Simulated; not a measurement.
Runs of the program on CrB2. Symmetry: P6/mmm, No. 191, hexagonal system. The conventional cell has a = 2.970 Å, b = 2.970 Å, c = 3.070 Å, α = 90.00°, β = 90.00°, γ = 120.00°. Cr (site symmetry 6/mmm) is surrounded by 12 B at 2.30 Å. B (site symmetry -6m2) is surrounded by 3 B at 1.71 Å.

```tsv
task	level	U	cell	k mesh	cutoff (eV)	smearing	atoms under strain	hubbard projectors	double counting	gap on the mesh (eV)	pressure (GPa)	moment (μB)
phonons	PBEsol	-	as given	7 × 7 × 7	420	fermi-dirac 0.05 eV	-	-	-	none	-	1.31
single point	PBE	-	as given	10 × 10 × 9	420	gaussian 0.1 eV	-	-	-	none	-4.4	(b)
elastic constants	PBEsol	-	as given	7 × 7 × 7	420	fermi-dirac 0.05 eV	relaxed	-	-	none	-10.3	1.31
relaxation of cell and atoms	PBE	-	relaxed	10 × 10 × 9	420	fermi-dirac 0.05 eV	-	-	-	none	0.0	(a)
single point	r2SCAN+U	Cr d U = 4.8 eV	as given	10 × 10 × 9	500	gaussian 0.05 eV	-	ortho-atomic (the default)	fll (the default)	none	28.5	2.96
single point	LDA	-	as given	10 × 10 × 9	420	gaussian 0.05 eV	-	-	-	none	-19.5	0.91
```

Alike in all rows: potentials or basis built-in PAW; spin collinear, ferromagnetic start.

Fill in the values left out.

(a) 1.16; (b) 1.24.

Caveats: a cell with one magnetic atom can't hold antiferromagnetic order, which such compounds often take; the PAW data sets come from PBE, with cores solved anew for the run's functional, which leaves a small shift of forces and pressure (some runs); the cell is more than 3 GPa from zero pressure, which shifts response properties (some runs); elastic constants of metals need much finer meshes, so these are rough (some runs); the plane-wave basis is chosen anew once the cell has moved, so the energies of steps on either side of that aren't comparable (some runs); the magnetic or orbital state may not be the lowest (some runs); the pressure on the cell as given is tens of GPa (some runs).

A gap of «none» marks a metal or a gap under the smearing width.

Wall-clock times: PBE single point (3 atoms), 2.2 s; LDA single point (3 atoms), 2.6 s; PBE cell relaxation (3 atoms), 3.8 s; PBEsol phonon run, 9.1 s; PBEsol elastic-constant run (3 atoms), 18 s; r2SCAN+U single point (3 atoms), 59 s. They ran on 2 threads of AMD EPYC 7R13 (Zen 3) or AMD EPYC 9R45 (Zen 5). Launch command: `dft run input.yaml --threads 2 --pin off --max-ram 5632MiB --backend cpu --events-out ev --progress --plain --runs-dir out`. The times give a sense of scale, and aren't a controlled comparison. The hosts were shared, and the program was a development build.
